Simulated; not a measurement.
Relaxed bulk Ti2O:

```xyz
3
Lattice="2.9790 0.0000 0.0000 -1.4895 2.5799 0.0000 0.0000 0.0000 4.8053" Properties=species:S:1:pos:R:3 pbc="T T T"
Ti    1.4895    0.8600    1.2790
Ti    0.0000    1.7199    3.5263
O     0.0000    0.0000    0.0000
```

Miller indices refer to the conventional cell of P-3m1 (No. 164), a = 2.979 Å, b = 2.979 Å, c = 4.805 Å, α = 90.00°, β = 90.00°, γ = 120.00°.

Consider the (011) slab of 15 planes, 10.9 Å thick with 15 Å of vacuum as cut; outer planes Ti (top) and Ti (bottom), all atoms relaxed.

The calculation used an electronic-structure code, DFT PBE, scalar-relativistic, plane waves, PAW. Plane waves to 420 eV, a k mesh through Γ of 12×7×1 on the computed 15-atom cell and Gaussian smearing (0.10 eV); no spin polarisation. The cell repeats along c with a dipole correction in the vacuum.

The slab's middle planes relax by over 3 % too, so it holds no bulk-like region.

Task: Predict the surface energy (mean of both faces).

Result: 2.37 J/m².

Task: Predict the work function.

Result: 3.02 eV.

Task: The top two planes lie 0.910 Å apart in the bulk. How does relaxation change this?

Result: The spacing becomes 0.785 Å (-13.7 %).

Spin polarisation was left out, and a magnetic state may lie lower.

Time and hardware: 4 of the runs behind this (inputs of 3 to 15 atoms) needed 4.9 s to 15 min of wall time each, on 1 to 2 threads of Intel Xeon 6975P-C (Granite Rapids) or Intel Xeon Platinum 8259CL (Skylake/Cascade Lake). The hosts were shared, and the program was a development build.
